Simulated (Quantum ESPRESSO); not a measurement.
# MoSe2 (P6_3/mmc) in Quantum ESPRESSO: notebook, part 2 of 2

Quantum ESPRESSO 7.5. Earlier steps stand in the parts before.

### Step 9. Equation of state, LDA

Potentials or basis: GBRV 1.5 LDA.

This step only gathers the single runs of the series.

Results:

| Item | Value |
| --- | --- |
| Equilibrium volume | 20.22 Å³/atom |
| Bulk modulus at fixed shape and positions | 135 GPa |
| Pressure derivative of the bulk modulus | 4.4 |

Energy against volume, from the lowest point:
```csv
volume (Å³/atom),energy (meV/atom)
18.922,39.83
19.324,18.20
19.727,5.22
20.129,0.00
20.532,1.74
20.935,9.71
21.337,23.31
```

Caveat: the cell was scaled at fixed shape and fractional positions, which overstates the stiffness of a crystal with free parameters, most of all of layers and chains; the cell's inner coordinates are idealised or old, which leaves forces on the atoms.

### Step 10. Band structure, PBEsol

pw.in reads:

```
&CONTROL
  calculation = 'scf'
  prefix = 'pwscf'
  outdir = './tmp'
  pseudo_dir = './pseudo'
  tprnfor = .true.
  tstress = .true.
  disk_io = 'low'
/
&SYSTEM
  ibrav = 0
  A = 3.288
  nat = 6
  ntyp = 2
  ecutwfc = 45
  ecutrho = 360
  nbnd = 36
  occupations = 'smearing'
  smearing = 'fd'
  degauss = 0.00367493
/
&ELECTRONS
  conv_thr = 1.2d-09
  electron_maxstep = 120
  mixing_beta = 0.5
/
ATOMIC_SPECIES
Mo    95.9500 mo_pbesol_v1.uspp.F.UPF
Se    78.9710 se_pbesol_v1.uspp.F.UPF
CELL_PARAMETERS alat
   1.0000000000    0.0000000000    0.0000000000
  -0.5000000000    0.8660254038    0.0000000000
   0.0000000000    0.0000000000    3.9233576642
ATOMIC_POSITIONS alat
Mo     0.5000000000    0.2886751346    2.9425182482
Mo    -0.0000000001    0.5773502692    0.9808394161
Se     0.5000000000    0.2886751346    1.4712591241
Se    -0.0000000001    0.5773502692    3.4329379562
Se     0.5000000000    0.2886751346    0.4904197080
Se    -0.0000000001    0.5773502692    2.4520985401
K_POINTS automatic
9 9 2 0 0 0
```

bands.in reads:

```
&CONTROL
  calculation = 'bands'
  prefix = 'pwscf'
  outdir = './tmp'
  pseudo_dir = './pseudo'
  disk_io = 'low'
  verbosity = 'high'
/
&SYSTEM
  ibrav = 0
  A = 3.288
  nat = 6
  ntyp = 2
  ecutwfc = 45
  ecutrho = 360
  nbnd = 36
  occupations = 'smearing'
  smearing = 'fd'
  degauss = 0.00367493
/
&ELECTRONS
  conv_thr = 1d-08
  electron_maxstep = 120
  mixing_beta = 0.5
  diago_full_acc = .true.
/
ATOMIC_SPECIES
Mo    95.9500 mo_pbesol_v1.uspp.F.UPF
Se    78.9710 se_pbesol_v1.uspp.F.UPF
CELL_PARAMETERS alat
   1.0000000000    0.0000000000    0.0000000000
  -0.5000000000    0.8660254038    0.0000000000
   0.0000000000    0.0000000000    3.9233576642
ATOMIC_POSITIONS alat
Mo     0.5000000000    0.2886751346    2.9425182482
Mo    -0.0000000001    0.5773502692    0.9808394161
Se     0.5000000000    0.2886751346    1.4712591241
Se    -0.0000000001    0.5773502692    3.4329379562
Se     0.5000000000    0.2886751346    0.4904197080
Se    -0.0000000001    0.5773502692    2.4520985401
K_POINTS crystal
60
 0.0000000000  0.0000000000  0.0000000000 1
 0.0555555556  0.0000000000  0.0000000000 1
 0.1111111111  0.0000000000  0.0000000000 1
 0.1666666667  0.0000000000  0.0000000000 1
 0.2222222222  0.0000000000  0.0000000000 1
 0.2777777778  0.0000000000  0.0000000000 1
 0.3333333333  0.0000000000  0.0000000000 1
 0.3888888889  0.0000000000  0.0000000000 1
 0.4444444444  0.0000000000  0.0000000000 1
 0.5000000000  0.0000000000  0.0000000000 1
 0.4666666667  0.0666666667  0.0000000000 1
 0.4333333333  0.1333333333  0.0000000000 1
 0.4000000000  0.2000000000  0.0000000000 1
 0.3666666667  0.2666666667  0.0000000000 1
 0.3333333333  0.3333333333  0.0000000000 1
 0.3030303030  0.3030303030  0.0000000000 1
 0.2727272727  0.2727272727  0.0000000000 1
 0.2424242424  0.2424242424  0.0000000000 1
 0.2121212121  0.2121212121  0.0000000000 1
 0.1818181818  0.1818181818  0.0000000000 1
 0.1515151515  0.1515151515  0.0000000000 1
 0.1212121212  0.1212121212  0.0000000000 1
 0.0909090909  0.0909090909  0.0000000000 1
 0.0606060606  0.0606060606  0.0000000000 1
 0.0303030303  0.0303030303  0.0000000000 1
 0.0000000000  0.0000000000  0.0000000000 1
 0.0000000000  0.0000000000  0.5000000000 1
 0.0500000000  0.0000000000  0.5000000000 1
 0.1000000000  0.0000000000  0.5000000000 1
 0.1500000000  0.0000000000  0.5000000000 1
 0.2000000000  0.0000000000  0.5000000000 1
 0.2500000000  0.0000000000  0.5000000000 1
 0.3000000000  0.0000000000  0.5000000000 1
 0.3500000000  0.0000000000  0.5000000000 1
 0.4000000000  0.0000000000  0.5000000000 1
 0.4500000000  0.0000000000  0.5000000000 1
 0.5000000000  0.0000000000  0.5000000000 1
 0.4666666667  0.0666666667  0.5000000000 1
 0.4333333333  0.1333333333  0.5000000000 1
 0.4000000000  0.2000000000  0.5000000000 1
 0.3666666667  0.2666666667  0.5000000000 1
 0.3333333333  0.3333333333  0.5000000000 1
 0.3076923077  0.3076923077  0.5000000000 1
 0.2820512821  0.2820512821  0.5000000000 1
 0.2564102564  0.2564102564  0.5000000000 1
 0.2307692308  0.2307692308  0.5000000000 1
 0.2051282051  0.2051282051  0.5000000000 1
 0.1794871795  0.1794871795  0.5000000000 1
 0.1538461538  0.1538461538  0.5000000000 1
 0.1282051282  0.1282051282  0.5000000000 1
 0.1025641026  0.1025641026  0.5000000000 1
 0.0769230769  0.0769230769  0.5000000000 1
 0.0512820513  0.0512820513  0.5000000000 1
 0.0256410256  0.0256410256  0.5000000000 1
 0.0000000000  0.0000000000  0.5000000000 1
 0.5000000000  0.0000000000  0.5000000000 1
 0.5000000000  0.0000000000  0.0000000000 1
 0.3333333333  0.3333333333  0.0000000000 1
 0.3333333333  0.3333333333  0.2500000000 1
 0.3333333333  0.3333333333  0.5000000000 1
```

Potentials or basis: GBRV 1.5 PBEsol.

The run is started by

```
OMP_NUM_THREADS=1 mpirun -n 2 pw.x -nk 2 -in pw.in > pw.out
OMP_NUM_THREADS=1 mpirun -n 2 pw.x -nk 2 -in bands.in > bands.out
```

pw.out:

```text
This program is part of the open-source Quantum ESPRESSO suite
     for quantum simulation of materials; please cite
[... 6 lines left out ...]
     using ibrav=0 with symmetry is DISCOURAGED, use correct ibrav instead

     K-points division:     npool     =       2
     Subspace diagonalization in iterative solution of the eigenvalue problem:
     a serial algorithm will be used

     G-vector sticks info
     --------------------
     sticks:   dense  smooth     PW     G-vecs:    dense   smooth      PW
     Sum         955     475    151                94101    33207    5595

     Using Slab Decomposition

     bravais-lattice index     =            0
     lattice parameter (alat)  =       6.2134  a.u.
     unit-cell volume          =     815.0431 (a.u.)^3
     number of atoms/cell      =            6
     number of atomic types    =            2
     number of electrons       =        52.00
     number of Kohn-Sham states=           36
     kinetic-energy cutoff     =      45.0000  Ry
     charge density cutoff     =     360.0000  Ry
     scf convergence threshold =      1.2E-09
     mixing beta               =       0.5000
     number of iterations used =            8  plain     mixing
     Exchange-correlation= SLA  PW   PSX  PSC
                           (   1   4  10   8   0   0   0)

     celldm(1)=   6.213419  celldm(2)=   0.000000  celldm(3)=   0.000000
     celldm(4)=   0.000000  celldm(5)=   0.000000  celldm(6)=   0.000000

     crystal axes: (cart. coord. in units of alat)
               a(1) = (   1.000000   0.000000   0.000000 )
               a(2) = (  -0.500000   0.866025   0.000000 )
               a(3) = (   0.000000   0.000000   3.923358 )

     reciprocal axes: (cart. coord. in units 2 pi/alat)
               b(1) = (  1.000000  0.577350 -0.000000 )
               b(2) = (  0.000000  1.154701  0.000000 )
               b(3) = (  0.000000 -0.000000  0.254884 )

     PseudoPot. # 1 for Mo read from file:
     mo_pbesol_v1.uspp.F.UPF
[... 33 lines left out ...]

     site n.     atom                  positions (alat units)
         1        Mo     tau(   1) = (   0.5000000   0.2886751   2.9425182  )
         2        Mo     tau(   2) = (  -0.0000000   0.5773503   0.9808394  )
         3        Se     tau(   3) = (   0.5000000   0.2886751   1.4712591  )
         4        Se     tau(   4) = (  -0.0000000   0.5773503   3.4329380  )
         5        Se     tau(   5) = (   0.5000000   0.2886751   0.4904197  )
         6        Se     tau(   6) = (  -0.0000000   0.5773503   2.4520985  )

     number of k points=    24  Fermi-Dirac smearing, width (Ry)=  0.0037
                       cart. coord. in units 2pi/alat
        k(    1) = (   0.0000000   0.0000000   0.0000000), wk =   0.0123457
        k(    2) = (   0.0000000   0.0000000  -0.1274419), wk =   0.0123457
        k(    3) = (   0.0000000   0.1283001   0.0000000), wk =   0.0740741
        k(    4) = (   0.0000000   0.1283001  -0.1274419), wk =   0.0740741
        k(    5) = (   0.0000000   0.2566001   0.0000000), wk =   0.0740741
        k(    6) = (   0.0000000   0.2566001  -0.1274419), wk =   0.0740741
[... 16 lines left out ...]
        k(   23) = (   0.3333333   0.5773503   0.0000000), wk =   0.0246914
        k(   24) = (   0.3333333   0.5773503  -0.1274419), wk =   0.0246914

     Dense  grid:    94101 G-vectors     FFT dimensions: (  40,  40, 150)

     Smooth grid:    33207 G-vectors     FFT dimensions: (  27,  27, 108)

     Initial potential from superposition of free atoms

     starting charge      51.9978, renormalised to      52.0000
     Starting wfcs are   42 randomized atomic wfcs

     Self-consistent Calculation

     iteration #  1     ecut=    45.00 Ry     beta= 0.50
     Davidson diagonalization with overlap
     ethr =  1.00E-02,  avg # of iterations =  3.5

     Threshold (ethr) on eigenvalues was too large:
     Diagonalizing with lowered threshold

     Davidson diagonalization with overlap
     ethr =  7.31E-04,  avg # of iterations =  1.0

     total energy              =    -452.03274105 Ry
     estimated scf accuracy    <       0.39476702 Ry
[... 64 lines left out ...]
     iteration # 11     ecut=    45.00 Ry     beta= 0.50
     Davidson diagonalization with overlap
     ethr =  2.72E-12,  avg # of iterations =  2.0

     End of self-consistent calculation

          k = 0.0000 0.0000 0.0000 (  4205 PWs)   bands (ev):

   -50.5891 -50.5890 -24.7910 -24.7910 -24.6102 -24.6102 -24.6101 -24.6101
    -4.4683  -4.2349  -3.3491  -2.9744   3.9344   4.9638   7.2851   7.6863
     7.6863   7.6987   7.6987   8.7583   8.7583   8.7970   8.7970   9.5272
     9.7650  10.6390  13.0434  13.0434  13.0934  13.0934  13.3391  13.3391
    13.5159  13.5159  15.7020  16.1063
[... 179 lines left out ...]
   -50.5602 -50.5602 -24.8242 -24.8242 -24.7851 -24.7851 -24.7216 -24.7216
    -2.2504  -2.2504  -2.1053  -2.1053   4.7932   4.7932   5.3848   5.3848
     5.9363   5.9363   6.3761   6.3761   7.2880   7.2880   8.0372   8.0372
    10.0345  10.0345  11.5123  11.5123  12.8092  12.8092  13.3539  13.3539
    14.5955  14.5955  16.7580  16.7580

     the Fermi energy is    11.0101 ev

!    total energy              =    -452.20769376 Ry
     estimated scf accuracy    <          1.5E-11 Ry
     smearing contrib. (-TS)   =      -0.00000058 Ry
     internal energy E=F+TS    =    -452.20769318 Ry

     The total energy is F=E-TS. E is the sum of the following terms:
     one-electron contribution =    -182.43117993 Ry
     hartree contribution      =     113.57120790 Ry
     xc contribution           =    -156.41738619 Ry
     ewald contribution        =    -226.93033496 Ry

     convergence has been achieved in  11 iterations

     Forces acting on atoms (cartesian axes, Ry/au):

     atom    1 type  1   force =    -0.00000000   -0.00000000   -0.00000000
     atom    2 type  1   force =     0.00000000    0.00000000    0.00000000
     atom    3 type  2   force =    -0.00000000   -0.00000000    0.03079643
     atom    4 type  2   force =    -0.00000000   -0.00000000    0.03079643
     atom    5 type  2   force =     0.00000000    0.00000000   -0.03079643
     atom    6 type  2   force =     0.00000000    0.00000000   -0.03079643

     Total force =     0.061593     Total SCF correction =     0.000006

     Computing stress (Cartesian axis) and pressure

          total   stress  (Ry/bohr**3)                   (kbar)     P=       29.66
   0.00007197  -0.00000000   0.00000000           10.59       -0.00        0.00
  -0.00000000   0.00007197   0.00000000           -0.00       10.59        0.00
   0.00000000   0.00000000   0.00046094            0.00        0.00       67.81

=------------------------------------------------------------------------------=
   JOB DONE.
=------------------------------------------------------------------------------=
```

Hardware: 2 MPI ranks of Arm Neoverse V1, shared host.

What came out:

- Free energy: -6152.5991 eV
- Pressure: 3.0 GPa
- Largest force: 0.792 eV/Å
- Band gap on the k mesh: 0.87 eV, indirect (least direct gap 1.37 eV)
- Band gap along the path: 0.81 eV, indirect (least direct gap 1.37 eV)

Forces in eV/Å, atoms in the order of the input:
```
Mo   0.000  0.000  0.000
Mo   0.000  0.000  0.000
Se   0.000  0.000  0.792
Se   0.000  0.000  0.792
Se   0.000  0.000 -0.792
Se   0.000  0.000 -0.792
```

Stress tensor (GPa, compression positive):
```
1.06 0.00 0.00
0.00 1.06 0.00
0.00 0.00 6.78
```

Levels at the corners of the path, in eV from the valence-band top:
| point | band 24 | band 25 | band 26 | band 27 | band 28 | band 29 |
| --- | --- | --- | --- | --- | --- | --- |
| Γ | -1.11 | -0.87 | 0.00 | 2.40 | 2.40 | 2.45 |
| M | -1.35 | -1.24 | -1.21 | 1.36 | 1.41 | 1.72 |
| K | -2.46 | -0.68 | -0.50 | 0.87 | 0.87 | 1.71 |
| Γ | -1.11 | -0.87 | 0.00 | 2.40 | 2.40 | 2.45 |
| A | -1.86 | -0.20 | -0.20 | 2.42 | 2.42 | 2.42 |
| L | -1.31 | -1.28 | -1.28 | 1.38 | 1.38 | 1.87 |
| H | -2.60 | -0.60 | -0.60 | 0.87 | 0.87 | 2.17 |
| A | -1.86 | -0.20 | -0.20 | 2.42 | 2.42 | 2.42 |
| L | -1.31 | -1.28 | -1.28 | 1.38 | 1.38 | 1.87 |
| M | -1.35 | -1.24 | -1.21 | 1.36 | 1.41 | 1.72 |
| K | -2.46 | -0.68 | -0.50 | 0.87 | 0.87 | 1.71 |
| H | -2.60 | -0.60 | -0.60 | 0.87 | 0.87 | 2.17 |

Caveat: the cell's inner coordinates are idealised or old, which leaves forces on the atoms; this functional lacks dispersion, which binds the layers, so the pressure and a relaxed spacing across them are unreliable. As with any semilocal functional, this PBEsol gap is likely too small.
